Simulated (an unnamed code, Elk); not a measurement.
## Core levels of HoN

```
CELL_PARAMETERS angstrom
0.00000 2.42760 2.42760
2.42760 0.00000 2.42760
2.42760 2.42760 0.00000
ATOMIC_POSITIONS crystal
Ho 0.00000 0.00000 0.00000
N 0.50000 0.50000 0.50000
```

Atom numbers follow the list: Ho1, N2.

The conventional cell has a = 4.855 Å, b = 4.855 Å, c = 4.855 Å, α = 90.00°, β = 90.00°, γ = 90.00°. Around Ho (atom 1) lie 6 N at 2.43 Å. N (atom 2) is surrounded by 6 Ho at 2.43 Å.

The cell is the one relaxed in the Materials Project (mp-883), not relaxed further here; entries there can be hypothetical.

Semilocal functionals without a Hubbard term describe localised f shells poorly; where the shell is localised, the real material differs.

Runs of this kind can end on a higher state of the open shell or of the magnetic order, so this needn't be the ground state of the method.

These are results of DFT, PBE, all-electron APW+lo, Dirac cores, scalar-relativistic bands (Elk 11.2.3 with local patches), not measurements.

Numerical set-up: a Γ-centred 10×10×10 k mesh, Fermi–Dirac smearing of 0.0544 eV, R·Kmax = 8 on the mean sphere radius, lmax = 10, spin-polarised from start moments Ho1 up, ending with a cell moment of 3.99 μB; the unnamed code's LAPW agrees with Elk's plain run of this crystal in finding no gap and within 0.2 μB a magnetic atom in the moment (where the two part, Elk's levels and gaps are left out).

Levels are Kohn–Sham eigenvalues in eV below the Fermi level. Cores are solved by the Dirac equation on point nuclei, without Breit or QED terms; the bands are scalar-relativistic. These are initial-state values: measured binding energies are usually larger (except deep s levels of the heaviest atoms), while splittings and shifts carry over better.

Ho1 (sphere radius 2.56 bohr, 64.87 e inside): 1s 55436.0, 2s 9266.6, 2p1/2 8818.8, 2p3/2 7961.9, 3s 2069.5, 3p1/2 1873.79, 3p3/2 1694.80, 3d3/2 1359.59, 3d5/2 1320.49, 4s 408.15, 4p1/2 330.42, 4p3/2 290.16, 4d3/2 162.23, 4d5/2 154.91

Task: List the core levels of N2.

Result: 1s 375.26.

Task: What are the spin–orbit splittings of the core shells of Ho1?

Result: 2p 856.9 eV, 3p 179.0 eV, 3d 39.1 eV, 4p 40.3 eV, 4d 7.3 eV.

Wall time of the runs with 2 atoms in the input: unnamed code, 49 s. They ran on one thread (processor not recorded). The unnamed code was a development build.
